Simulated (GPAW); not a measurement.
# MnI2 (P-3m1) in GPAW: dielectric tensor with LDA

Aim: the dielectric tensor of MnI2 with LDA.

Everything below comes from runs of GPAW 26.7.0. Logs are shortened: lines on timing, memory, paths and dates and some standing lists are left out, and cuts for length are marked. The log counts tension as positive stress, the text compression.

**1. The crystal as given**

The structure is trigonal, space group P-3m1 (No. 164). The conventional cell has a = 4.160 Å, b = 4.160 Å, c = 6.820 Å, α = 90.00°, β = 90.00°, γ = 120.00°. Around I (site symmetry 3m) lie 3 Mn at 2.95 Å. Around Mn (site symmetry -3m) lie 6 I at 2.95 Å.

**2. Dielectric tensor, LDA, collinear spin, ferromagnetic start**

Contents of run.py:

```python
import numpy as np
from ase import Atoms
from ase.dft.bandgap import bandgap
from ase.io import write
from gpaw import GPAW, PW
from gpaw.response.df import DielectricFunction

atoms = Atoms(['I', 'I', 'Mn'],
              cell=[[4.16, 0.0, 0.0],
                    [-2.08, 3.6026656797, 0.0],
                    [0.0, 0.0, 6.82]],
              scaled_positions=[[0.6666666667, 0.3333333333, 0.75],
                                [0.3333333333, 0.6666666667, 0.25],
                                [0.0, 0.0, 0.0]],
              pbc=True)
atoms.set_initial_magnetic_moments([0.0, 0.0, 5.0])

calc = GPAW(mode=PW(450),
            xc='LDA',
            kpts={'size': (6, 6, 3), 'gamma': True},
            occupations={'name': 'fermi-dirac', 'width': 0.001},
            nbands=27,
            convergence={'density': 0.0001},
            maxiter=150,
            txt='gpaw.txt')
atoms.calc = calc
energy = atoms.get_potential_energy()
calc.write('gs.gpw')
write('result.traj', atoms)
print(f'Energy: {energy:.6f} eV')
print('Moments:', calc.get_magnetic_moments().round(3))
print('Fermi level:', round(calc.get_fermi_level(), 4), 'eV')
print(f'Gap: {bandgap(calc)[0]:.4f} eV, direct: {bandgap(calc, direct=True)[0]:.4f} eV')

for size in [(9, 9, 5), (13, 13, 7)]:
    name = 'x'.join(str(n) for n in size)
    dense = calc.fixed_density(kpts={'size': size, 'gamma': True},
                               nbands=51, convergence={'bands': 45, 'eigenstates': 1e-7},
                               update_fermi_level=True, txt=f'dense-{name}.txt')
    dense.write(f'{name}.gpw', mode='all')
    df = DielectricFunction(f'{name}.gpw', frequencies=np.array([0.0]), hilbert=False, eta=0.001,
                            ecut=80, nbands=45, intraband=False, txt=f'df-{name}.txt')
    for xc in ['RPA']:
        for direction in ['x', 'y', 'z', [0, 1, 1], [1, 0, 1], [1, 1, 0]]:
            e0, e = df.get_macroscopic_dielectric_constant(xc=xc, direction=direction)
            print(f'{name} {xc} {direction}: {e0:.4f} without, {e:.4f} with local fields')
```

Potentials or basis: the program's PAW data sets (release 1.2.1) made for this functional, pw.

Command:

```console
$ OMP_NUM_THREADS=1 python run.py
```

gpaw.txt:

```text
__  _  _
 | _ |_)|_||  |
 |__||  | ||/\| - 26.7.0

Input parameters:
  mode=PW(ecut=450.00000000000006),
  convergence={'density': 0.0001},
  kpts=MonkhorstPack(size=(6, 6, 3), gamma=True),
  maxiter=150,
  nbands=27,
  occupations=Occupations(name='fermi-dirac', width=0.001),
  xc=XC(name='LDA')

Diagonalizing LCAO Hamiltonian
Converting LCAO to pw mode

             I

         I

       Mn

Atoms  # Å, Bohr magnetons
|   | symbol |         x |        y |        z |    initial magnetic moments |
|---|--------|-----------|----------|----------|-----------------------------|
| 0 |      I |  2.080000 | 1.200889 | 5.115000 | ( 0.0000,  0.0000,  0.0000) |
| 1 |      I | -0.000000 | 2.401777 | 1.705000 | ( 0.0000,  0.0000,  0.0000) |
| 2 |     Mn |  0.000000 | 0.000000 | 0.000000 | ( 0.0000,  0.0000,  5.0000) |

Unit cell  # Å
| periodic |         x |        y |        z |  lengths |     angles |
|----------|-----------|----------|----------|----------|------------|
|      yes |  4.160000 | 0.000000 | 0.000000 | 4.160000 |  90.000000 |
|      yes | -2.080000 | 3.602666 | 0.000000 | 4.160000 |  90.000000 |
|      yes |  0.000000 | 0.000000 | 6.820000 | 6.820000 | 120.000000 |

Number of symmetries: 12
Symmetry operations  # r_c * U_cc + t_c -> r_c
|    | kind |            matrix            |
|----|------|------------------------------|
|  0 |  σ   |  1, 1, 0,  0,-1, 0,  0, 0, 1 |
|  1 |  S6  |  1, 1, 0, -1, 0, 0,  0, 0,-1 |
|  2 |  E   |  1, 0, 0,  0, 1, 0,  0, 0, 1 |
|  3 |  C2  |  1, 0, 0, -1,-1, 0,  0, 0,-1 |
|  4 |  C2  |  0, 1, 0,  1, 0, 0,  0, 0,-1 |
|  5 |  C3  |  0, 1, 0, -1,-1, 0,  0, 0, 1 |
|  6 |  S6  |  0,-1, 0,  1, 1, 0,  0, 0,-1 |
|  7 |  σ   |  0,-1, 0, -1, 0, 0,  0, 0, 1 |
|  8 |  σ   | -1, 0, 0,  1, 1, 0,  0, 0, 1 |
|  9 |  i   | -1, 0, 0,  0,-1, 0,  0, 0,-1 |
| 10 |  C3  | -1,-1, 0,  1, 0, 0,  0, 0, 1 |
| 11 |  C2  | -1,-1, 0,  0, 1, 0,  0, 0,-1 |

BZ-sampling:
  Number of BZ points: 108
  Number of IBZ points: 17

  Monkhorst-Pack size: [6, 6, 3]
  Monkhorst-Pack shift: [0.08333333333333333, 0.08333333333333333, 0.0]

K-points  # in reciprocal-cell coordinates
|     |                                coordinates |     weight |
|-----|--------------------------------------------|------------|
|   0 | (  0.00000000,   0.00000000,   0.00000000) | 0.00925926 |
|   1 | (  0.00000000,   0.00000000,   0.33333333) | 0.01851852 |
|   2 | (  0.16666667,   0.00000000,  -0.33333333) | 0.05555556 |
|   3 | (  0.16666667,   0.00000000,   0.00000000) | 0.05555556 |
|   4 | (  0.16666667,   0.00000000,   0.33333333) | 0.05555556 |
|   5 | (  0.33333333,  -0.16666667,   0.00000000) | 0.05555556 |
|   6 | (  0.33333333,  -0.16666667,   0.33333333) | 0.11111111 |
|   7 | (  0.33333333,   0.00000000,  -0.33333333) | 0.05555556 |
|   8 | (  0.33333333,   0.00000000,   0.00000000) | 0.05555556 |
|   9 | (  0.33333333,   0.00000000,   0.33333333) | 0.05555556 |
| ... |                                            |            |
|  16 | (  0.50000000,   0.50000000,   0.33333333) | 0.05555556 |

Plane wave coefficients: 2235
Cutoff: 450.00000000000006 eV

Spin-components: 2 (collinear spins)
Bands:           27
Projectors:      16
Spin-degeneracy: 1
Datatype:        complex128

Parallelization:
  kpt:    1
  domain: 1
  band:   1

Density:
  Valence electrons: 29.0
  Components: 2
  Grid points: [21 21 35]
  Charge: 0.0  # |e|

Potential:
  Grid points: [21 21 35]

species:
  I:
    name:    Iodine
    Z:       53.0
    valence: 7
    core:    46
    charge:  0.0  # [|e|]
    compensation charges:
      type: gauss
      rc: 0.37  # [Å]
      lmax: 2
    cutoffs:
      filter: 2.06  # [Å]
      core: 2.90  # [Å]
    projectors
    | kind |    occ | energy [eV] | rcut [Å] |
    |------|--------|-------------|----------|
    |   5s |  2.000 |     -17.626 |    1.164 |
    |   5p |  5.000 |      -7.241 |    1.164 |
    |    s |        |       9.585 |    1.164 |
    |    p |        |      19.970 |    1.164 |
    |    d |        |       0.000 |    1.164 |

    Using partial waves for I as LCAO basis

  Mn:
    name:    Manganese
    Z:       25.0
    valence: 15
    core:    10
    charge:  0.0  # [|e|]
    compensation charges:
      type: gauss
      rc: 0.38  # [Å]
      lmax: 2
    cutoffs:
      filter: 2.14  # [Å]
      core: 0.86  # [Å]
    projectors
    | kind |    occ | energy [eV] | rcut [Å] |
    |------|--------|-------------|----------|
    |   3s |  2.000 |     -85.387 |    1.275 |
    |   4s |  2.000 |      -5.282 |    1.275 |
    |   3p |  6.000 |     -54.493 |    1.281 |
    |   4p |  0.000 |      -1.471 |    1.281 |
    |   3d |  5.000 |      -7.009 |    1.138 |
    |    d |        |      20.203 |    1.138 |

    Using partial waves for Mn as LCAO basis

Reference energy: -418222.442431  # eV

eigensolver:
  PPCG
  Converge bands: occupied
  niter=2

density mixing:
  MSR1-Mixer
  Pratt-step length: 0.05
  Maximum mixing coefficient: 0.75
  Old densities: 10
  SVD Regularization: 0.005
  Good broyden scale: 1.0
  Trust region scale: 1.0
  Backstep threshold: 4.0
  History deletion threshold: 6.0
  Fourier metric: weight=20.0, sigma=0.015

occupation numbers:
  Fermi-Dirac:
    width: 0.0010  # eV

poisson solver:
  ecut: 3600.0000000000005  # eV

xc functional:
  name: None

convergence criteria:
- Maximum integral of absolute [dens]ity change: 0.0001 electrons / valence electron
- Maximum [total energy] change in last 3 cyles: 0.0005 eV / valence electron
- Maximum integral of absolute [eigenst]ate change: 4e-08 eV^2 / valence electron
maximum number of iterations: 150

SCF iterations
|iter     | |      energy | eigst |  dens |  magmom |
|---------|-|-------------|-------|-------|---------|
|iter:   1| |  -15.279273 | -0.23 |       |  +5.0027|
|iter:   2| |  -15.234722 | -2.21 | -1.20 |  +5.0026|
|iter:   3| |  -15.172224 | -2.60 | -1.25 |  +5.0014|
|iter:   4| |  -15.172926 | -3.31 | -1.52 |  +5.0005|
|iter:   5| |  -15.174809c| -4.31 | -1.99 |  +5.0001|
|iter:   6| |  -15.174930c| -4.71 | -2.48 |  +5.0000|
|iter:   7| |  -15.174894c| -5.94 | -3.06 |  +5.0000|
|iter:   8| |  -15.174897c| -6.48 | -3.36 |  +5.0000|
|iter:   9| |  -15.174897c| -7.63c| -4.29c|  +5.0000|

Converged in 9 steps
Energy contributions relative to reference atoms: (reference = -418222.442431)

Energy contributions:
  Kinetic:          12.994490
  Coulomb:         -11.142879
  Zero:              0.097066
  External:          0.000000
  Xc:              -17.123574
  Entropy:          -0.000000
  Spinorbit:         0.000000
  ----------------------------
  Free energy:     -15.174897
  Extrapolated:    -15.174897

dipole moment: (-4.594198, -7.957384, -15.063668)  # |e|*Ang

Total magnetic moment: (0.000000, 0.000000, 4.999999)

Local magnetic moments
|        x |        y |        z |
|----------|----------|----------|
| 0.000000 | 0.000000 | 0.084830 |  # I    0
| 0.000000 | 0.000000 | 0.084830 |  # I    1
| 0.000000 | 0.000000 | 4.244504 |  # Mn   2

Fermi level: 3.441
Eigenvalues  # (at kpt = [0.000, 0.000, 0.000])
| band index |      eig [eV] | occ [0-1] |      eig [eV] | occ [0-1] |
|------------|---------------|-----------|---------------|-----------|
|          0 |       -77.325 |     1.000 |       -72.760 |     1.000 |
|        ... |               |           |               |           |
|          7 |        -0.042 |     1.000 |         1.493 |     1.000 |
|          8 |        -0.042 |     1.000 |         1.493 |     1.000 |
|          9 |         0.764 |     1.000 |         2.484 |     1.000 |
|         10 |         0.764 |     1.000 |         2.484 |     1.000 |
|         11 |         0.960 |     1.000 |         2.537 |     1.000 |
|         12 |         2.322 |     1.000 |         4.431 |     0.000 |
|         13 |         2.322 |     1.000 |         4.431 |     0.000 |
|         14 |         2.389 |     1.000 |         4.489 |     0.000 |
|         15 |         3.124 |     1.000 |         5.394 |     0.000 |
|         16 |         3.124 |     1.000 |         5.394 |     0.000 |
|         17 |         5.693 |     0.000 |         6.314 |     0.000 |
|         18 |         7.097 |     0.000 |         7.469 |     0.000 |
|         19 |         9.283 |     0.000 |         9.943 |     0.000 |
|         20 |         9.283 |     0.000 |         9.943 |     0.000 |
|         21 |        11.121 |     0.000 |        11.833 |     0.000 |
|        ... |               |           |               |           |
|         26 |        12.981 |     0.000 |        13.485 |     0.000 |

Gap: 0.891 eV
Transition (v -> c):
  (s=0, k=1, n=16, [0.00, 0.00, 0.33]) -> (s=1, k=15, n=12, [0.50, 0.50, 0.00])
Direct/indirect transitions are different
Direct gap: 0.994 eV
Transition at: (s=0->1, k=15, n=16, [0.50, 0.50, 0.00])
# Writing to gs.gpw (mode='')
```

It took 17 min on 1 thread of Arm Neoverse V2, shared host; peak memory 1.1 GiB.

What came out:

| Quantity | Value |
| --- | --- |
| Free energy | -15.1749 eV |
| Band gap on the k mesh | 0.89 eV, indirect (least direct gap 0.99 eV) |
| Net moment | 5.00 μB per cell |
| Site moments | I +0.08; Mn +4.24 μB |
| Electronic dielectric tensor (diagonal) | 5.71, 5.71, 4.57 |

Electronic dielectric tensor:
```
5.71 0.00 0.00
0.00 5.71 0.00
0.00 0.00 4.57
```

Caveat: the long-wavelength limit can be off by several per cent where d states take part; spin-orbit coupling is left out, which moves the levels of the heavy elements; an odd mesh through Γ misses points on the zone boundary, where band edges often lie.
